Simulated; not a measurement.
Relaxed bulk WO3:

```
W O
1.0
     3.82613    0.00000    0.00000
     0.00000    3.82613    0.00000
     0.00000    0.00000    3.82613
W O
1 3
Direct
  0.00000 0.00000 0.00000
  0.00000 0.00000 0.50000
  0.00000 0.50000 0.00000
  0.50000 0.00000 0.00000
```

Miller indices refer to the conventional cell of Pm-3m (No. 221), a = 3.826 Å, b = 3.826 Å, c = 3.826 Å, α = 90.00°, β = 90.00°, γ = 90.00°. The bulk's gap is 0.63 eV.

Consider the (100) slab of 6 planes, 9.6 Å thick with 15 Å of vacuum as cut; outer planes WO2 (top) and O (bottom), all atoms relaxed.

These are results of an electronic-structure code, DFT PBE, scalar-relativistic, plane waves, PAW, not measurements. Plane waves to 420 eV, a k mesh through Γ of 7×7×1 on the computed 12-atom cell and Gaussian smearing (0.05 eV); no spin polarisation. The cell repeats along c with a dipole correction in the vacuum.

This cut of an insulator is polar or leaves open shells, so the slab is metallic here; real surfaces compensate by reconstruction or adsorbates. The slab's middle planes relax by over 3 % too, so it holds no bulk-like region.

Question: Give the surface energy (mean of both faces).

Answer: 0.47 J/m².

Question: Give the gap of the slab on the mesh.

Answer: None (metal or semimetal).

Question: Predict the work function.

Answer: 4.44 eV (top), 8.63 eV (bottom).

Question: Estimate the dipole of the slab along +c, per cell.

Answer: 0.34 e·Å.

Question: The top two planes lie 1.913 Å apart in the bulk. How does relaxation change this?

Answer: The spacing becomes 1.967 Å (+2.8 %), and the top plane rumples by 0.394 Å.

Spin-orbit coupling is left out, which matters for the bands of heavy elements. Spin polarisation was left out, and a magnetic state may lie lower. Gaps are read on the k points sampled, so a band crossing between them can be missed.

The reference crystal is a form of WO3, which isn't its usual structure.

Wall-clock times, where recorded: PBE cell relaxation (4 atoms), 14 s on one thread of Arm Neoverse V2; PBE single point (12 atoms), 30 s on one thread of Intel Xeon Platinum 8375C (Ice Lake); PBE relaxation (12 atoms), 6.2 min on one thread of Intel Xeon Platinum 8375C (Ice Lake). Launch command: `dft run input.yaml --threads 1 --pin off --max-ram 2560MiB --backend cpu --events-out ev --progress --plain --runs-dir out`. The times give a sense of scale, and aren't a controlled comparison. The hosts were shared with other jobs. The program was a development build.
